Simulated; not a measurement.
# Bi (P2_1/m): further runs, part 2 of 2

Earlier steps stand in the parts before.

**3. Band structure, LDA**

Input file input.yaml:

```yaml
crystal:
  lattice:
    - [4.6584121839, 0.0, 0.0]
    - [0.0, 4.52638858, 0.0]
    - [-0.3459734563, 0.0, 6.5119480672]
  atoms:
    - { symbol: Bi, position: [0.25137492, 0.25, 0.74873338] }
    - { symbol: Bi, position: [0.74862508, 0.75, 0.25126662] }
    - { symbol: Bi, position: [0.24988769, 0.25, 0.24888033] }
    - { symbol: Bi, position: [0.75011231, 0.75, 0.75111967] }
kpoints:
  mp_grid: { grid: [6, 6, 4] }
  band_path:
    path:
      - [0.0, 0.0, 0.0]
      - [0.0, 0.0, 0.5]
      - [-0.4824080547, 0.0, 0.5358277403]
      - [-0.5, 0.0, 0.5]
      - [-0.5, 0.5, 0.5]
      - [-0.5175919453, 0.5, 0.4641722597]
      - [-0.5, 0.5, 0.0]
      - [-0.5, 0.0, 0.0]
    npoints: 12
scf:
  occupations: { method: fermi_dirac, width: 0.05 }
hamiltonian:
  xc: lda
  pseudopotentials: { kind: all_electron, lapw: { basis_error: 0.002 } }
output:
  forces: true
  stress: true
  eigenvalues: true
```

Potentials or basis: all-electron LAPW, scalar-relativistic.

Command:

```sh
> dft run input.yaml --threads 2 --pin off --max-ram 8192MiB --backend cpu --events-out ev --progress --plain --runs-dir out
```

It took 64 s on 2 threads of Arm Neoverse V2, shared host; peak memory 0.74 GiB.

The run converged. Its results:

| Quantity | Value |
| --- | --- |
| Free energy | -2341581.8638 eV |
| Pressure | -2.6 GPa |
| Largest force | 0.005 eV/Å |
| Band gap along the path | none (metal or under the smearing width) |

Forces on the atoms (eV/Å):
```
Bi   0.001  0.000  0.001
Bi  -0.001  0.000 -0.001
Bi   0.001  0.000  0.004
Bi  -0.001  0.000 -0.004
```

Stress tensor (GPa, compression positive):
```
-3.37  0.00  0.33
 0.00 -2.67  0.00
 0.33  0.00 -1.68
```

Levels at the corners of the path, in eV from the Fermi level:
```
point  band 71  band 72  band 73  band 74  band 75  band 76  band 77  band 78
    Γ    -2.94    -1.72    -1.22    -1.11     2.81     3.01     3.11     3.28
    Y    -2.21    -2.21    -1.81    -1.81     1.99     2.00     3.57     3.57
    H    -0.38    -0.32    -0.28    -0.23    -0.21    -0.12    -0.11     0.19
    C    -0.24    -0.23    -0.17    -0.17    -0.11    -0.10     0.02     0.02
    E    -4.19    -4.19     0.12     0.12     0.13     0.13     5.45     5.45
   M1    -4.08    -4.08    -0.24    -0.24     0.50     0.50     5.12     5.12
    A    -3.28    -3.28    -2.89    -2.89     2.81     2.81     4.85     4.85
    X    -0.96    -0.95    -0.84    -0.81     0.95     1.00     1.04     1.04
```

Caveat: spin-orbit coupling is left out, which moves the levels of the heavy elements.

**4. Band structure, r2SCAN**

Changes to input.yaml since step 3:

```diff
@@ -26,3 +26,3 @@
 hamiltonian:
-  xc: lda
+  xc: r2scan
   pseudopotentials: { kind: all_electron, lapw: { basis_error: 0.002 } }
```

Potentials or basis: all-electron LAPW, scalar-relativistic.

Command:

```sh
> dft run input.yaml --threads 2 --pin off --max-ram 8192MiB --backend cpu --events-out ev --progress --plain --runs-dir out
```

Log:

```text
[... 64 lines left out ...]
  k-point 2: bands = ["-142.4339", "-142.4339", "-142.4338", "-142.4338", "-136.2393", "-136.2393", "-136.2392", "-136.2392", "-136.2389", "-136.2389", "-136.2389", "-136.2389", "-136.2378", "-136.2378", "-136.2378", "-136.2378", "-136.2367", "-136.2367", "-136.2366", "-136.2366", "-136.2362", "-136.2362", "-136.2362", "-136.2362", "-136.2347", "-136.2347", "-136.2347", "-136.2347", "-136.2346", "-136.2346", "-136.2345", "-136.2345", "-80.0265", "-80.0265", "-80.0234", "-80.0234", "-80.0227", "-80.0227", "-80.0194", "-80.0194", "-80.0168", "-80.0168", "-80.0167", "-80.0167", "-10.0189", "-10.0188", "-9.8725", "-9.8724", "-9.8722", "-9.8709", "-9.8080", "-9.8072", "-9.8012", "-9.8008", "-9.7115", "-9.7112", "-9.7108", "-9.7107", "-9.6954", "-9.6938", "-9.6656", "-9.6655", "-9.5350", "-9.5349", "0.7979", "0.8019", "4.8629", "4.8688", "11.0014", "11.0071", "11.3088", "11.3115", "11.8417", "11.8480", "15.8106", "15.8253", "17.6016", "17.6050", "17.8039", "17.8108", "17.9399", "17.9474", "21.9061", "21.9111", "21.9617", "21.9696", "22.2713", "22.2718", "22.6518"]
  k-point 55: bands = ["-142.4339", "-142.4339", "-142.4338", "-142.4338", "-136.2393", "-136.2393", "-136.2392", "-136.2392", "-136.2389", "-136.2389", "-136.2389", "-136.2389", "-136.2378", "-136.2378", "-136.2378", "-136.2378", "-136.2367", "-136.2367", "-136.2366", "-136.2366", "-136.2362", "-136.2362", "-136.2362", "-136.2362", "-136.2347", "-136.2347", "-136.2347", "-136.2347", "-136.2346", "-136.2346", "-136.2345", "-136.2345", "-80.0257", "-80.0257", "-80.0256", "-80.0256", "-80.0204", "-80.0204", "-80.0204", "-80.0204", "-80.0167", "-80.0167", "-80.0167", "-80.0167", "-9.9181", "-9.9181", "-9.9175", "-9.9175", "-9.8168", "-9.8168", "-9.8163", "-9.8163", "-9.7563", "-9.7563", "-9.7562", "-9.7562", "-9.7028", "-9.7028", "-9.7021", "-9.7021", "-9.6508", "-9.6508", "-9.6499", "-9.6499", "2.8198", "2.8198", "2.8247", "2.8247", "9.2807", "9.2807", "9.2840", "9.2840", "13.8431", "13.8431", "13.8532", "13.8532", "19.5429", "19.5429", "19.5454", "19.5454", "19.8892", "19.8892", "19.8983", "19.8983", "24.9863", "24.9863", "24.9917", "24.9917", "25.3269"]
```

Wall time 69 s (2 threads of Arm Neoverse V2, shared host); peak memory 0.87 GiB.

What came out:

| Quantity | Value |
| --- | --- |
| Free energy | -2343104.7280 eV |
| Pressure | 0.1 GPa |
| Largest force | 0.004 eV/Å |
| Band gap along the path | none (metal or under the smearing width) |

Forces in eV/Å, atoms in the order of the input:
```
Bi   0.002  0.000 -0.001
Bi  -0.002  0.000  0.001
Bi   0.001  0.000  0.004
Bi  -0.001  0.000 -0.004
```

Stress tensor (GPa, compression positive):
```
-0.69  0.00  0.32
 0.00  0.00  0.00
 0.32  0.00  1.10
```

Levels at the corners of the path, in eV from the Fermi level:
| point | band 71 | band 72 | band 73 | band 74 | band 75 | band 76 | band 77 | band 78 |
| --- | --- | --- | --- | --- | --- | --- | --- | --- |
| Γ | -3.17 | -1.91 | -1.39 | -1.28 | 3.10 | 3.17 | 3.28 | 3.48 |
| Y | -2.41 | -2.41 | -1.88 | -1.87 | 2.09 | 2.11 | 3.88 | 3.89 |
| H | -0.30 | -0.29 | -0.29 | -0.24 | -0.23 | -0.18 | -0.14 | 0.22 |
| C | -0.24 | -0.24 | -0.20 | -0.20 | -0.04 | -0.04 | -0.03 | -0.03 |
| E | -4.44 | -4.44 | 0.12 | 0.12 | 0.13 | 0.13 | 5.82 | 5.82 |
| M1 | -4.32 | -4.32 | -0.27 | -0.27 | 0.53 | 0.53 | 5.48 | 5.48 |
| A | -3.52 | -3.52 | -3.12 | -3.12 | 3.09 | 3.09 | 5.13 | 5.13 |
| X | -0.94 | -0.92 | -0.91 | -0.90 | 0.92 | 0.97 | 1.18 | 1.18 |

Caveat: spin-orbit coupling is left out, which moves the levels of the heavy elements.

**5. Band structure, PBE**

Changes to input.yaml since step 4:

```diff
@@ -26,3 +26,3 @@
 hamiltonian:
-  xc: r2scan
+  xc: pbe
   pseudopotentials: { kind: all_electron, lapw: { basis_error: 0.002 } }
```

Command:

```sh
> dft run input.yaml --threads 2 --pin off --max-ram 8192MiB --backend cpu --events-out ev --progress --plain --runs-dir out
```

Run time: 66 s. Hardware: 2 threads of Arm Neoverse V2, shared host; peak memory 0.75 GiB.

The run converged. Its results:

| Property | Result |
| --- | --- |
| Free energy | -2342823.6935 eV |
| Pressure | 1.2 GPa |
| Band gap along the path | none (metal or under the smearing width) |

Forces in eV/Å, atoms in the order of the input:
```
Bi  -0.002  0.000 -0.001
Bi   0.002  0.000  0.001
Bi  -0.002  0.000  0.001
Bi   0.002  0.000 -0.001
```

Stress tensor (GPa, compression positive):
```
0.43 0.00 0.23
0.00 1.02 0.00
0.23 0.00 2.01
```

Levels at the corners of the path, in eV from the Fermi level:
| point | band 70 | band 71 | band 72 | band 73 | band 74 | band 75 | band 76 | band 77 | band 78 | band 79 |
| --- | --- | --- | --- | --- | --- | --- | --- | --- | --- | --- |
| Γ | -3.25 | -2.95 | -1.73 | -1.22 | -1.12 | 2.75 | 3.04 | 3.13 | 3.31 | 4.93 |
| Y | -2.52 | -2.22 | -2.22 | -1.82 | -1.82 | 2.01 | 2.03 | 3.50 | 3.51 | 3.90 |
| H | -0.50 | -0.37 | -0.31 | -0.28 | -0.24 | -0.22 | -0.13 | -0.12 | 0.20 | 0.26 |
| C | -0.58 | -0.24 | -0.24 | -0.18 | -0.18 | -0.09 | -0.09 | 0.01 | 0.01 | 0.03 |
| E | -4.22 | -4.21 | -4.21 | 0.12 | 0.12 | 0.13 | 0.13 | 5.40 | 5.40 | 5.40 |
| M1 | -4.31 | -4.10 | -4.10 | -0.24 | -0.24 | 0.51 | 0.51 | 5.06 | 5.06 | 5.72 |
| A | -4.97 | -3.30 | -3.30 | -2.91 | -2.91 | 2.74 | 2.74 | 4.90 | 4.90 | 5.09 |
| X | -3.44 | -0.96 | -0.95 | -0.86 | -0.82 | 0.95 | 1.00 | 1.06 | 1.06 | 4.61 |

Caveat: spin-orbit coupling is left out, which moves the levels of the heavy elements.

**6. The runs side by side**

| level | pressure (GPa) |
| --- | --- |
| PBEsol | -1.3 |
| LDA | -2.6 |
| r2SCAN | 0.1 |
| PBE | 1.2 |

Alike in all rows: task band structure; potentials or basis all-electron LAPW, scalar-relativistic; no spin polarisation; cell as given; k mesh 6 × 6 × 4; cutoff (eV) 171; smearing fermi-dirac 0.05 eV; basis error allowed 0.002 eV/atom.

The pressure there spans -2.6 GPa (LDA) to 1.2 GPa (PBE); a positive pressure means that this level wants a larger cell, a negative one a smaller.

Caveats: spin-orbit coupling is left out, which moves the levels of the heavy elements.

Compare energies only between runs with the same functional and basis.
